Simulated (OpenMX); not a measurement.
MnSe under changes of volume

One of the cells (25.135 Å³/atom); the others are scaled copies at fixed shape and fractional positions:

```
CELL_PARAMETERS angstrom
0.00000 2.92927 2.92927
2.92927 0.00000 2.92927
2.92927 2.92927 0.00000
ATOMIC_POSITIONS crystal
Se 0.75000 0.75000 0.75000
Mn 0.00000 0.00000 0.00000
```

| Item | Value |
| --- | --- |
| Program | OpenMX 3.8.5 |
| Functional | PBE |
| Potentials or basis | OpenMX 2013 PBE set, Se7.0-s3p2d2, Mn6.0-s3p2d1, fixed grid of 36 × 36 × 36 points |
| k mesh | 9 × 9 × 9 |
| Occupations | fermi-dirac, width 0.05 eV |
| Spin | collinear spin, ferromagnetic start |
| Starting moments | [0.0, 4.0] μB |

```tsv
volume (Å³/atom)	energy over the lowest point (meV/atom)	moment (μB per cell)
23.164	68.54	4.79
23.656	?	?
24.149	31.45	4.89
25.135	9.35	4.95
25.628	3.23	4.97
26.121	0.00	4.99
```

What does the run at 23.656 Å³/atom give?

Energy over the lowest point 48.19 meV/atom; moment 4.85 μB per cell.

Worked out: A Birch-Murnaghan fit of order 3 (a polynomial in V^(-2/3)) to the other rows has its minimum at 26.47 Å³/atom, just outside them, with B0 = V·E''(V) = 44 GPa and B' = 3.4. It gives 47.97 meV/atom at 23.656 Å³/atom, against the run's 48.19. A parabola through the other rows of the moment, of slope 0.0964 μB per Å³/atom there, gives 4.84 μB, against the run's 4.85.

Energies are extrapolated to zero smearing.

Caveats: the transition metal has a single d function, too few for pressures, volumes and moments; the basis of atomic orbitals isn't converged, which shifts pressures, moduli and gaps; a cell with one magnetic atom can't hold antiferromagnetic order, which such compounds often take.

Time and hardware: 6 timed runs behind this (PBE single point; inputs of 2 atoms) needed 83 to 88 s of wall time each (median 85 s), on one thread of Arm Neoverse V2. Launch command: `openmx MnSe.dat -nt 1 > MnSe.std`. The hosts were shared with other jobs, which can slow a run.
